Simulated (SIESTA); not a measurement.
KI:

```
CELL_PARAMETERS angstrom
4.29120 0.00000 0.00000
0.00000 4.29120 0.00000
0.00000 0.00000 4.29120
ATOMIC_POSITIONS crystal
I 0.50000 0.50000 0.50000
K 0.00000 0.00000 0.00000
```

Measurements of this composition are mostly on another form, of space group No. 225.

| Quantity | Value |
| --- | --- |
| Program | SIESTA 5.4.2 |
| Task | single point |
| Functional | PBE |
| Potentials or basis | PseudoDojo 0.4 standard (PBE files) |
| Basis | DZP (energy shift 0.002 Ry; d shell added on K) |
| Grid cutoff | 800 Ry |
| Energy shift | 0.002 Ry |
| k mesh | 6 × 6 × 6 |
| Occupations | fermi-dirac, width 0.05 eV |
| Spin | no spin polarisation |

On this cell: pressure 0.4 GPa; largest force zero by symmetry; band gap on the k mesh 3.39 eV, indirect (least direct gap 3.75 eV).

The same run follows on a disturbed copy (atoms moved at random, drawn with an rms of 0.05 Å):

```xyz
2
Lattice="4.2912 0.0000 0.0000 0.0000 4.2912 0.0000 0.0000 0.0000 4.2912" Properties=species:S:1:pos:R:3 pbc="T T T"
I     2.1775    2.0889    2.1142
K     0.0077    0.0297    0.0412
```

Question: What changes?

Answer: The energy moves by +2.2 meV/atom; pressure 0.4 GPa; largest force 0.077 eV/Å; band gap on the k mesh 3.40 eV, indirect (least direct gap 3.76 eV).

Forces in eV/Å, atoms in the order of the input:
```
I   -0.016  0.057  0.048
K    0.016 -0.057 -0.048
```

Caveats: semicore shells carry a single zeta, which can move pressures by several GPa and volumes by a few percent; spin-orbit coupling is left out, which moves the levels of the heavy elements; the basis of atomic orbitals isn't converged, which shifts pressures, moduli and gaps.

A k mesh can miss the band edges.

Run times: of two timed runs behind this (PBE single point; inputs of 2 atoms), the shorter needed 40 s of wall time and the longer 43 s, on one thread of Arm Neoverse V1. Launch command: `siesta < KI.fdf > KI.out 2>&1`. The hosts were shared, so the times are rough.
